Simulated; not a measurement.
## Calculated quadrupolar parameters for Li₄Ti₃O₈

The cell is a computed structure from the Materials Project (it need not be an observed phase), taken as it stands.

Space group R-3m:H (No. 166); a = 5.9071, c = 14.3976 Å, γ = 120.00°.

```
site  Wyckoff  site symmetry       x       y       z
 Li1       9e           .2/m  0.1667  0.3333  0.3333
 Li3       3a            -3m  0.0000  0.0000  0.0000
  Ti       9d           .2/m  0.3333  0.1667  0.1667
  O8       6c             3m  0.0000  0.0000  0.2459
  O9      18h             .m  0.6394  0.8197  0.5744
```

One atom of each set is listed; the run and its k-mesh use a cell of 15 atoms with edges of 5.89, 5.89, 5.89 Å.

All values are calculated (DFT, PBE, plane waves and PAW, scalar-relativistic, 420 eV cutoff, Γ-centred 5×5×5 k-points, Fermi–Dirac smearing 0.02 eV), not measured.

V_zz is the principal component of the electric field gradient with the largest magnitude, η = (V_xx − V_yy)/V_zz and C_Q = eQV_zz/h. ν_Q = 3|C_Q|/[2I(2I − 1)].

7Li: I = 3/2, Q = -40.10 mb; Ti-47: I = 5/2, Q = 302.0 mb; ¹⁷O: I = 5/2, Q = -25.58 mb. Quadrupole moments are those of Pyykkö's year-2017 table.

Q: Which values are expected at the nuclei?

A: 

```csv
site,atoms,first shell,C_Q (MHz),η,ν_Q (MHz)
Li1,3,6 O at 2.12–2.22 Å,-0.074,0.75,0.037
Li3,1,6 O at 2.05 Å,0.026,0.00,0.013
Ti,3,6 O at 1.96–2.05 Å,50.4,0.25,7.56
O8,2,"3 Ti at 2.05 Å, 3 Li at 2.12 Å",0.609,0.00,0.091
O9,6,"2 Ti at 1.96 Å, 3 Li at 2.05–2.22 Å",2.49,0.05,0.373
```

An axis of threefold or higher order runs through Li3 and O8, so V_zz lies along it and η is zero.

With these PAW files V_zz is typically within 2 to 3 % of all-electron values, but misses above 10 % occur on Li.

The run took 15 s of wall time (15 s of CPU time) and 0.59 GiB at its peak, on 1 thread of AMD EPYC 7R43 64-Core Processor (Zen 3) (x86_64; 44 cores open to the job, memory cap 2.5 GiB, no GPU), a shared host with a load of 0.3 a core.
